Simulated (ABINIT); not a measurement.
LaP:

```
CELL_PARAMETERS angstrom
0.00000 3.01250 3.01250
3.01250 0.00000 3.01250
3.01250 3.01250 0.00000
ATOMIC_POSITIONS crystal
La 0.00000 0.00000 0.00000
P 0.50000 0.50000 0.50000
```

Base run:

```yaml
Program: ABINIT 10.8.3 (patched build)
Functional: PBEsol
Potentials_or_basis: JTH PAW PBE v2.0
Cutoff: 680 eV
k_mesh: 8 × 8 × 8
Occupations: fermi-dirac, width 0.05 eV
Spin: no spin polarisation
```

Its results: band gap on the k mesh none (metal or under the smearing width); pressure -1.5 GPa.

Problem. After a change of settings the same cell gave: band gap on the k mesh none (metal or under the smearing width); pressure 1.2 GPa. Which change was it?
A. functional from PBEsol to PBE
B. functional from PBEsol to HCTH407
C. k mesh from 8 × 8 × 8 to 5 × 5 × 5
D. functional from PBEsol to SOGGA

Solution. A.

PBE binds less tightly than PBEsol, so the same cell stands under more pressure.

Caveats: spin-orbit coupling is left out, which moves the levels of the heavy elements; the PAW data sets were made with another functional, which shifts forces and pressure a little (some runs).

Cost: 9 timed runs behind this (inputs of 2 atoms) needed 16 s to 3.4 min of wall time each (median 2.2 min), on one thread of Arm Neoverse V1. For example: PBE single point, 16 s; HCTH407 band structure, 3.4 min. Launch command: `abinit run.abi > log 2>&1`. The times give a sense of scale, and aren't a controlled comparison. The hosts were shared with other jobs.
